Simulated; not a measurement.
# Zr (Im-3m): a series of runs

Aim: see how the results for Zr move with the level of theory and the settings. Levels: BPBE+D4, r2SCAN+rVV10+U, PBEsol, r2SCAN. Tasks: relaxation of cell and atoms, single point.

All numbers are computed with an electronic-structure code; they aren't measurements. Logs are shortened: lines on timing, memory, paths and dates and some standing lists are left out, and cuts for length are marked.

### 1 The structure

Symmetry: Im-3m, No. 229, cubic system. Conventional cell: a = 3.620 Å, b = 3.620 Å, c = 3.620 Å, α = 90.00°, β = 90.00°, γ = 90.00°. Zr (site symmetry m-3m) has 8 Zr at 3.14 Å as nearest neighbours.

This isn't the form of Zr at room conditions, which is hcp.

### 2 Relaxation of cell and atoms, BPBE+D4, spin-orbit coupling, no magnetisation

input.yaml

```yaml
crystal:
  lattice:
    - [-1.81, 1.81, 1.81]
    - [1.81, -1.81, 1.81]
    - [1.81, 1.81, -1.81]
  atoms:
    - { symbol: Zr, position: [0.0, 0.0, 0.0] }
hamiltonian:
  xc: { exchange: b88, correlation: pbe }
  pseudopotentials: { kind: nc_fr, accuracy: standard }
  dispersion: d4
magnetization:
  noncollinear: true
  spin_orbit: true
kpoints:
  mp_grid: { grid: [15, 15, 15] }
scf:
  occupations: { method: fermi_dirac, width: 0.1 }
  mixing: { algorithm: msr1, beta: 0.7 }
output:
  forces: true
  stress: true
relax:
  f_tol: 0.01
  max_steps: 40
  cell: { stress_tol: 0.05 }
```

Potentials or basis: PseudoDojo standard (PBE files).

The run is started by

```console
$ dft run input.yaml --threads 1 --pin off --max-ram 2560MiB --backend cpu --events-out ev --progress --plain --runs-dir out
```

The program printed:

```text
Warning: the engine holds no damping parameters fitted to this dispersion correction and functional, so the run takes those fitted to blyp (hamiltonian.dispersion, under Limitations)
Warning: RAYON_NUM_THREADS=1 ignored (pool sized by the plan → 1); use --threads N
Engine: dft, aarch64-unknown-linux-gnu
Pseudopotentials: kind: nc_fr
Pseudopotential: Zr, nc_fr, valence charge 12, recommended cutoff 897.975746 eV (normal), Zr.nc_fr.paw (PseudoDojo's, or run here from an input of PseudoDojo's; its table is named by hamiltonian.pseudopotentials.accuracy)
Functional definition: unnamed
  exchange = b88_x
  correlation = pbe_c
non-collinear run that drives no moment, with spin-orbit: no starting moment large enough to seed its density (crystal.atoms[].spin), no starting occupations that ask for one, no magnetisation constraint and no magnetic field, so the semilocal B_xc is pinned to zero
Crystal: 1 atoms, lattice volume = 23.719 Å³
Basis set: ecut = 897.975746 eV, 1481 PW (Γ), exchange–correlation on 64×64×64 points (8 copies of the dense FFT grid, shifted against one another)
Bands: 20, of which v1, the nominal top of the filled ones, is band 12 counted from 1 (11 counted from 0)
Symmetry: 48 space group operations + 48 with time reversal
Magnetic group: BNS 229.141 (UNI 1643), of the structure as read, at distance tolerance 2.9e-5 Å
k-points: 120 of 3375
Projection manifold: j_resolved (fully-relativistic pseudo-atomic orbitals)
Non-local potential: Zr, projectors of the file, l = 0: 2, l = 1: 4, l = 2: 4
Initial density: superposition of atomic densities (chi_scale 0.1, normalization cell)
Initial wavefunctions: pseudopotential atomic-orbital guess
Functional: x = b88, c = pbe(β = 0.06672455060314922)
SCF iter   1: F=—  HF=-1378.727367 eV  |F-HF|=—  |Δ(HF+E_count)|=         —  Δρ=2.21e-2  dr2=1.67e-1  dr2_m=0.00e0 (ungated)  ethr=3.10e-3  |M|=0.00e0 ∫|m|=0.00e0 μB  |m|>n=0.0e0 m-floor=0.0e0 τ_xc=0.0e0  β_m=0.70  ⟨swp⟩=8.0  Hψ=7766  notcnv=0  defer=40
preconditioner: auto → none  [metal: Δε(μ)=0.024 eV  Ē_g=4.966 eV  σ=0.100 eV  W_gap=0.06  n_scr=0 (ndim 8)  ℏωp=15.2 eV  f_vac=0.000  D(μ)=2.00/eV (n_scr^D=18)]
SCF iter   2: F=—  HF=-1378.666822 eV  |F-HF|=—  |Δ(HF+E_count)|=   6.05e-2  Δρ=7.44e-3  dr2=9.40e-3  dr2_m=0.00e0 (ungated)  ethr=1.39e-3  |M|=0.00e0 ∫|m|=0.00e0 μB  |m|>n=0.0e0 m-floor=0.0e0 τ_xc=0.0e0  β_m=0.65  ⟨swp⟩=3.3  Hψ=3036  notcnv=0  defer=158
SCF iter   3: F=—  HF=-1378.663176 eV  |F-HF|=—  |Δ(HF+E_count)|=   3.65e-3  Δρ=1.65e-3  dr2=3.52e-4  dr2_m=0.00e0 (ungated)  ethr=7.84e-5  |M|=0.00e0 ∫|m|=0.00e0 μB  |m|>n=0.0e0 m-floor=0.0e0 τ_xc=0.0e0  β_m=0.78  ⟨swp⟩=2.0  Hψ=1825  notcnv=0  defer=158
SCF iter   4: F=—  HF=-1378.663290 eV  |F-HF|=—  |Δ(HF+E_count)|=   1.15e-4  Δρ=1.45e-4  dr2=1.99e-6  dr2_m=0.00e0 (ungated)  ethr=2.93e-6  |M|=0.00e0 ∫|m|=0.00e0 μB  |m|>n=0.0e0 m-floor=0.0e0 τ_xc=0.0e0  β_m=0.86  ⟨swp⟩=2.1  Hψ=1481  notcnv=0  defer=158
SCF iter   5: F=—  HF=-1378.663361 eV  |F-HF|=—  |Δ(HF+E_count)|=   7.12e-5  Δρ=1.06e-5  dr2=1.44e-8  dr2_m=0.00e0 (ungated)  ethr=8.33e-10  |M|=0.00e0 ∫|m|=0.00e0 μB  |m|>n=0.0e0 m-floor=0.0e0 τ_xc=0.0e0  β_m=0.89  ⟨swp⟩=6.0  Hψ=4972  notcnv=0
SCF iter   6: F=-1378.663361 eV  HF=-1378.663361 eV  |F-HF|=3.64e-12  |Δ(HF+E_count)|=   7.22e-9  Δρ=4.19e-7  dr2=8.67e-12  dr2_m=0.00e0 (ungated)  ethr=1.20e-10  |M|=0.00e0 ∫|m|=0.00e0 μB  |m|>n=0.0e0 m-floor=0.0e0 τ_xc=0.0e0  ⟨swp⟩=2.0  Hψ=3992  notcnv=0
SCF 1 converged in 6 iterations: F = -1378.663361 eV  dr2 = 8.67e-12
relax step   1: F+E_penalty+E_count = -1378.66336149 eV  Δ(F+E_penalty+E_count) = +0.000e0 eV  max|allowed force component| = 0.000e0 eV/Å  Δτ_max = 0.0000 Å  P = -5.596 GPa  Ω = 23.719 Å³  (6 SCF iters, dr2 threshold 1.00e-7 eV, accepted)
Crystal: 1 atoms, lattice volume = 21.064 Å³
Basis set: ecut = 897.975746 eV, 1289 PW (Γ), exchange–correlation on 64×64×64 points (8 copies of the dense FFT grid, shifted against one another)
Projection manifold: j_resolved (fully-relativistic pseudo-atomic orbitals)
Initial density: handed on by an earlier stage of this run
Initial wavefunctions: those handed on with the density
iter 1 solved again at ethr=3.54e-6 eV; its pass at ethr=3.10e-3 eV (dr2=4.25e-4 eV) is discarded
SCF iter   1: F=—  HF=-1378.677758 eV  |F-HF|=—  |Δ(HF+E_count)|=         —  Δρ=2.60e-3  dr2=6.21e-4  dr2_m=0.00e0 (ungated)  ethr=3.54e-6  |M|=0.00e0 ∫|m|=0.00e0 μB  |m|>n=0.0e0 m-floor=0.0e0 τ_xc=0.0e0  β_m=0.70  ⟨swp⟩=3.0  Hψ=8614  notcnv=0
eigensolver tolerance schedule calibrated: the retry pair's looser diagonalisation under-reported the residual by θ = 0.32 (0.11/decade); ethr = c·dr2/N_el runs at the constant in force after the calibration composes with the one it found (an armed cap, an earlier calibration), c = 8.7e-2
preconditioner: auto → none  [metal: Δε(μ)=0.029 eV  Ē_g=5.413 eV  σ=0.100 eV  W_gap=0.07  n_scr=0 (ndim 8)  ℏωp=16.2 eV  f_vac=0.000  D(μ)=1.63/eV (n_scr^D=18)]
SCF iter   2: F=—  HF=-1378.677603 eV  |F-HF|=—  |Δ(HF+E_count)|=   1.54e-4  Δρ=5.55e-4  dr2=4.27e-5  dr2_m=0.00e0 (ungated)  ethr=3.54e-6  |M|=0.00e0 ∫|m|=0.00e0 μB  |m|>n=0.0e0 m-floor=0.0e0 τ_xc=0.0e0  β_m=0.76  ⟨swp⟩=2.0  Hψ=1898  notcnv=0
SCF iter   3: F=—  HF=-1378.677670 eV  |F-HF|=—  |Δ(HF+E_count)|=   6.64e-5  Δρ=1.42e-4  dr2=2.79e-6  dr2_m=0.00e0 (ungated)  ethr=3.09e-7  |M|=0.00e0 ∫|m|=0.00e0 μB  |m|>n=0.0e0 m-floor=0.0e0 τ_xc=0.0e0  β_m=0.71  ⟨swp⟩=2.8  Hψ=1857  notcnv=0
SCF iter   4: F=-1378.677669 eV  HF=-1378.677669 eV  |F-HF|=1.82e-8  |Δ(HF+E_count)|=   9.88e-7  Δρ=1.65e-5  dr2=8.21e-9  dr2_m=0.00e0 (ungated)  ethr=7.24e-10  |M|=0.00e0 ∫|m|=0.00e0 μB  |m|>n=0.0e0 m-floor=0.0e0 τ_xc=0.0e0  ⟨swp⟩=3.9  Hψ=5297  notcnv=0
SCF 2 converged in 4 iterations: F = -1378.677669 eV  dr2 = 8.21e-9
[... 13 lines left out ...]
Crystal: 1 atoms, lattice volume = 22.131 Å³
Projection manifold: j_resolved (fully-relativistic pseudo-atomic orbitals)
iter 1 solved again at ethr=3.51e-8 eV; its pass at ethr=3.10e-3 eV (dr2=4.22e-6 eV) is discarded
SCF iter   1: F=—  HF=-1378.692670 eV  |F-HF|=—  |Δ(HF+E_count)|=         —  Δρ=7.10e-5  dr2=4.97e-7  dr2_m=0.00e0 (ungated)  ethr=3.51e-8  |M|=0.00e0 ∫|m|=0.00e0 μB  |m|>n=0.0e0 m-floor=0.0e0 τ_xc=0.0e0  β_m=0.70  ⟨swp⟩=3.7  Hψ=7140  notcnv=0
preconditioner: auto → none  [metal: Δε(μ)=0.013 eV  Ē_g=5.155 eV  σ=0.100 eV  W_gap=0.03  n_scr=0 (ndim 8)  ℏωp=15.8 eV  f_vac=0.000  D(μ)=1.82/eV (n_scr^D=18)]
SCF iter   2: F=-1378.692670 eV  HF=-1378.692670 eV  |F-HF|=1.07e-8  |Δ(HF+E_count)|=   1.52e-7  Δρ=1.45e-5  dr2=3.41e-8  dr2_m=0.00e0 (ungated)  ethr=8.33e-10  |M|=0.00e0 ∫|m|=0.00e0 μB  |m|>n=0.0e0 m-floor=0.0e0 τ_xc=0.0e0  ⟨swp⟩=3.3  Hψ=5045  notcnv=0
SCF 4 converged in 2 iterations: F = -1378.692670 eV  dr2 = 3.41e-8
relax step   4: F+E_penalty+E_count = -1378.69266988 eV  Δ(F+E_penalty+E_count) = -7.762e-5 eV  max|allowed force component| = 0.000e0 eV/Å  Δτ_max = 0.0000 Å  P = -0.014 GPa  Ω = 22.131 Å³  energy of the carried Pulay correction = +2.448e-4 eV  (2 SCF iters, dr2 threshold 1.00e-7 eV, accepted)
Basis set: ecut = 897.975746 eV, 1409 PW (Γ), exchange–correlation on 60×60×60 points (8 copies of the dense FFT grid, shifted against one another)
Projection manifold: j_resolved (fully-relativistic pseudo-atomic orbitals)
Initial wavefunctions: pseudopotential atomic-orbital guess (no wavefunctions were taken with the density)
iter 1 solved again at ethr=2.71e-7 eV; its pass at ethr=3.10e-3 eV (dr2=3.26e-5 eV) is discarded
SCF iter   1: F=—  HF=-1378.692540 eV  |F-HF|=—  |Δ(HF+E_count)|=         —  Δρ=5.21e-5  dr2=5.78e-8  dr2_m=0.00e0 (ungated)  ethr=2.71e-7  |M|=0.00e0 ∫|m|=0.00e0 μB  |m|>n=0.0e0 m-floor=0.0e0 τ_xc=0.0e0  β_m=0.70  ⟨swp⟩=3.9  Hψ=11576  notcnv=0
SCF iter   2: F=—  HF=-1378.692540 eV  |F-HF|=—  |Δ(HF+E_count)|=   3.07e-8  Δρ=1.57e-5  dr2=3.85e-9  dr2_m=0.00e0 (ungated)  ethr=4.82e-10  |M|=0.00e0 ∫|m|=0.00e0 μB  |m|>n=0.0e0 m-floor=0.0e0 τ_xc=0.0e0  β_m=0.80  ⟨swp⟩=2.4  Hψ=2020  notcnv=0
SCF iter   3: F=—  HF=-1378.692540 eV  |F-HF|=—  |Δ(HF+E_count)|=   1.47e-8  Δρ=1.44e-6  dr2=2.11e-10  dr2_m=0.00e0 (ungated)  ethr=3.21e-11  |M|=0.00e0 ∫|m|=0.00e0 μB  |m|>n=0.0e0 m-floor=0.0e0 τ_xc=0.0e0  β_m=0.72  ⟨swp⟩=2.1  Hψ=1924  notcnv=0
SCF iter   4: F=-1378.692540 eV  HF=-1378.692540 eV  |F-HF|=7.50e-12  |Δ(HF+E_count)|=  2.91e-11  Δρ=2.80e-7  dr2=1.60e-12  dr2_m=0.00e0 (ungated)  ethr=1.00e-12  |M|=0.00e0 ∫|m|=0.00e0 μB  |m|>n=0.0e0 m-floor=0.0e0 τ_xc=0.0e0  ⟨swp⟩=5.0  Hψ=6395  notcnv=0
SCF 5 converged in 4 iterations: F = -1378.692540 eV  dr2 = 1.60e-12
relax step   5: F+E_penalty+E_count = -1378.69254002 eV  Δ(F+E_penalty+E_count) = +1.299e-4 eV  max|allowed force component| = 0.000e0 eV/Å  Δτ_max = 0.0000 Å  P = -0.032 GPa  Ω = 22.131 Å³  stress off target by 3.24e-2 GPa  SCF on the basis re-selected at this cell (its energy is not comparable with the rows above)  (4 SCF iters)
basis re-selected at this cell: Δ(F+E_penalty+E_count) = +1.299e-4 eV, ΔP = -0.019 GPa vs the last step (what re-selecting the basis moved, of the pressure what is left beyond the Pulay correction that the steps carried, after the strain that the cell walked since its last selection, with what the two solves' SCF thresholds leave and, on support functions, any second-order correction that the steps lacked; it is no measure of the basis error at this ecutwfc). The dense FFT grid was sized anew with the basis: this SCF ran on 30×30×30 points, the steps before it on 32×32×32, so part of this shift can come from that change (see relax.cell in the input reference). This SCF's stress stands 3.24e-2 GPa from its target on what of the cell is left free (relax.cell.stress_tol is 5.00e-2 GPa) and its largest allowed force component is 0.00e0 eV/Å (relax.f_tol is 1.00e-2 eV/Å): within both
SCF converged after 4 iterations
Magnetization: |M| = 0.0000 μB,  M = (+0.0000, +0.0000, +0.0000) μB
Absolute magnetization: 0.0000 μB (∫|m|)
  site 0: m = (+0.0000, +0.0000, +0.0000) μB, |m| = 0.0000 μB  (R = 1.26 Å)
Free energy (F): -1378.692540 eV
Harris-Foulkes:  -1378.692540 eV  (|F-HF|=7.50e-12)
Internal energy: -1378.633271 eV  (E = F + TS)
E sigma→0 (E₀):  -1378.662905 eV
Entropy (-TS):   -0.059269 eV (-59.269 meV/atom)
Fermi energy:    14.640029 eV
--- Per-component energies (eV) ---
  E_band       = -84.561320
  E_kinetic    = 395.439490
  E_local      = -756.506564  (includes V_loc(G=0)·N_el)
  E_nonlocal   = 143.872979
  E_hartree    = 179.788569
  E_xc         = -274.203628
  E_vxc        = -226.944378  (∫ρ·V_xc dr)
  E_ewald      = -1066.632454
  E_disp       = -0.391663  (pairwise vdW)
  E_smearing   = -0.059269  (= −TS)
  E_closure    = 0.000000  (closes the sum)
  Σ components = -1378.692540   (vs F -1378.692540, Δ=0.00e0)
--- Forces (eV/Å), atoms counted from 1 ---
  atom   1  Zr    -0.00000000    -0.00000000     0.00000000
  max |Σ_I F_I| component: 3.25e-31 eV/Å
--- Stress (GPa, compression-positive) ---
       -0.032414      -0.000000      -0.000000
       -0.000000      -0.032414      -0.000000
       -0.000000      -0.000000      -0.032414
  P = ⅓ Tr σ = -0.0324 GPa (-0.324 kbar)
--- Relaxed structure (4 steps of the walk, 4 accepted, 1 SCFs on fresh bases) ---
  F+E_penalty+E_count = -1378.69254002 eV   max|allowed force component| = 0.000e0 eV/Å   (the final SCF, on the basis selected at the relaxed cell)
  cell:  # Å, volume = 22.1314 Å³
    - [-1.7686806425005024, 1.7686806425005024, 1.7686806425005024]
    - [1.7686806425005024, -1.7686806425005024, 1.7686806425005024]
    - [1.7686806425005024, 1.7686806425005024, -1.7686806425005024]
  atoms:
    - { symbol: Zr, position: [0.0, 0.0, 0.0] }
```

Run time: 55 s. Hardware: 1 thread of Arm Neoverse V2, shared host; peak memory 0.48 GiB.

Results:

```
Free energy                            : -1378.6925 eV
Relaxed volume                         : 22.13 Å³/atom
Relaxed cell                           : a = 3.063 Å, b = 3.063 Å, c = 3.063 Å, α = 109.47°, β = 109.47°, γ = 109.47°
Space group after relaxing (to 0.05 Å) : Im-3m (No. 229)
Energy gained by relaxing              : 29.2 meV/atom
Ionic steps                            : 5
Pressure after relaxing                : 0.0 GPa
```

The path:
```
step  energy change (eV)  largest force (eV/Å)  volume (Å³)
   1              0.0000                0.0000        23.72
   2             -0.0143                0.0000        21.06
   3             -0.0292                0.0000        22.20
   4             -0.0293                0.0000        22.13
   5             -0.0292                0.0000        22.13
```

Final structure:
```cif
data_structure
_symmetry_space_group_name_H-M 'P 1'
_symmetry_Int_Tables_number 1
_cell_length_a 3.0634
_cell_length_b 3.0634
_cell_length_c 3.0634
_cell_angle_alpha 109.471
_cell_angle_beta 109.471
_cell_angle_gamma 109.471
_cell_volume 22.13
loop_
_atom_site_label
_atom_site_type_symbol
_atom_site_fract_x
_atom_site_fract_y
_atom_site_fract_z
_atom_site_occupancy
Zr1 Zr 0.00000 0.00000 0.00000 1
```

Caveat: the potentials were made for another functional, which shifts forces and pressure; the plane-wave basis is chosen anew once the cell has moved, so the energies of steps on either side of that aren't comparable; the dispersion damping was fitted for another functional or another form of the correction.

### 3 Single point, r2SCAN+rVV10+U

input.yaml

```yaml
crystal:
  lattice:
    - [-1.81, 1.81, 1.81]
    - [1.81, -1.81, 1.81]
    - [1.81, 1.81, -1.81]
  atoms:
    - { symbol: Zr, position: [0.0, 0.0, 0.0] }
hamiltonian:
  xc: r2scan
  pseudopotentials: { kind: paw, partial_waves: polarizable }
  dispersion: rvv10
  hubbard:
    sites: [{ species: Zr, l: d, u_eff: 6.0 }]
    projectors: all-electron-atomic
    double_counting: amf
kpoints:
  mp_grid: { grid: [10, 10, 10] }
scf:
  occupations: { method: gaussian, width: 0.05 }
output:
  forces: true
  stress: true
  eigenvalues: true
```

Potentials or basis: built-in PAW polarizable.

The run is started by

```console
$ dft run input.yaml --threads 1 --pin off --max-ram 2560MiB --backend cpu --events-out ev --progress --plain --runs-dir out
```

The program printed:

```text
Warning: RAYON_NUM_THREADS=1 ignored (pool sized by the plan → 1); use --threads N
Zr: projections on atomic orbitals take those of the free atom [Ar 3d10] 4s2 4p6 4d2 5s2, of charge +0.00 (hamiltonian.pseudopotentials.projection_atoms); the dataset's partial waves leave at most 4.4e-6 of an orbital's norm unspanned inside its sphere
[... 1 set-up line as earlier in the session ...]
Pseudopotentials: kind: paw
Pseudopotential: Zr, paw, valence charge 12, recommended cutoff 500 eV (meta_gga), Zr.paw
Functional definition: r2SCAN+rVV10
  parameter k0 = 0.174
  parameter k1 = 0.065
  parameter a1 = 4.9479
  exchange = r2scan_x(k0 = k0, k1 = k1, a1 = a1)
  correlation = r2scan_c + rvv10(11.95, 0.0093)
Crystal: 1 atoms, lattice volume = 23.719 Å³
[... 67 lines left out ...]
  E_kinetic    = 332.583551
  E_local      = -633.388712  (includes V_loc(G=0)·N_el)
  E_nonlocal   = 80.413702
  E_hartree    = 195.334455
  E_xc         = -153.746736
  E_vxc        = -209.973052  (∫ρ·V_xc dr)
  E_hubbard    = -1.110697  (on-site DFT+U / exact-exchange correction)
  E_vhub       = -2.225415  (the Hubbard potential's part of the band-sum identity)
  E_paw        = -2971.261818  (= ΣΔE_a)
  E_vpaw       = -81.311464  (= ΣTr[D̂ρ^β])
  E_aug_tail   = 0.000004  (compensation charges beyond the density's cutoff)
  E_vtau       = 12.285111  (kinetic-family band-sum trace: ∫τ·v_τ [+ j·A + Jᵃ·Aᵃ] dr)
  E_ewald      = -1042.282969
  E_core_change = -0.164742  (= ΣΔE_core)
  E_smearing   = -0.003954  (= −TS)
  E_closure    = 0.000000  (closes the sum)
  Σ components = -4193.627916   (vs F -4193.627916, Δ=0.00e0)
DFT+U double counting: amf (around mean field; hamiltonian.hubbard.double_counting)
--- Forces (eV/Å), atoms counted from 1 ---
  atom   1  Zr     0.00000000    -0.00000000    -0.00000000
  max |Σ_I F_I| component: 1.34e-29 eV/Å
--- Stress (GPa, compression-positive) ---
        3.724100      -0.000000      -0.000000
        0.000000       3.724100       0.000000
        0.000000       0.000000       3.724100
  P = ⅓ Tr σ = 3.7241 GPa (37.241 kbar)
--- Band table (eV; the first three rows and the last of 47) ---
  k-point 0: bands = ["-36.7732", "-13.6240", "-13.6240", "-13.6240", "7.8540", "15.7728", "15.7728", "15.7728", "15.9635", "15.9635"]
  k-point 1: bands = ["-36.7572", "-13.7174", "-13.6496", "-13.6252", "8.2024", "15.3338", "15.5629", "15.9766", "15.9767", "16.0615"]
  k-point 2: bands = ["-36.7024", "-13.9607", "-13.7184", "-13.6280", "9.1593", "14.2354", "15.0865", "16.0630", "16.3442", "16.9036"]
  k-point 46: bands = ["-36.5231", "-14.2498", "-14.2498", "-14.2498", "8.1635", "8.1635", "19.8207", "19.8207", "19.8207", "21.2250"]
Occupation matrices written to <dir>
```

Wall time 18 s (1 thread of Arm Neoverse V2, shared host); peak memory 0.43 GiB.

What came out:

| Property | Result |
| --- | --- |
| Free energy | -4193.6279 eV |
| Pressure | 3.7 GPa |
| Band gap on the k mesh | none (metal or under the smearing width) |

Levels at points of the mesh, in eV from the Fermi level:
```
              k point  band 4  band 5  band 6  band 7  band 8  band 9
   (0.00, 0.00, 0.00)  -27.68   -6.20    1.72    1.72    1.72    1.91
  (0.00, 0.00, -0.50)  -27.69   -3.50    0.10    0.86    2.69    2.91
(-0.50, -0.50, -0.50)  -28.30   -5.89   -5.89    5.77    5.77    5.77
```

Eigenvalues of the final occupation matrices:
```tsv
site	spin	trace	eigenvalues
site 1	1	2.29	0.30 0.30 0.30 0.69 0.69
```

Caveat: U without spin polarisation on a metal has little footing; pairwise dispersion overbinds metals, which lowers pressure and volume; the PAW data sets come from PBE, with cores solved anew for the run's functional, which leaves a small shift of forces and pressure; the U is typed as a test and isn't derived for this compound.

(Part 1 of 2 ends here.)
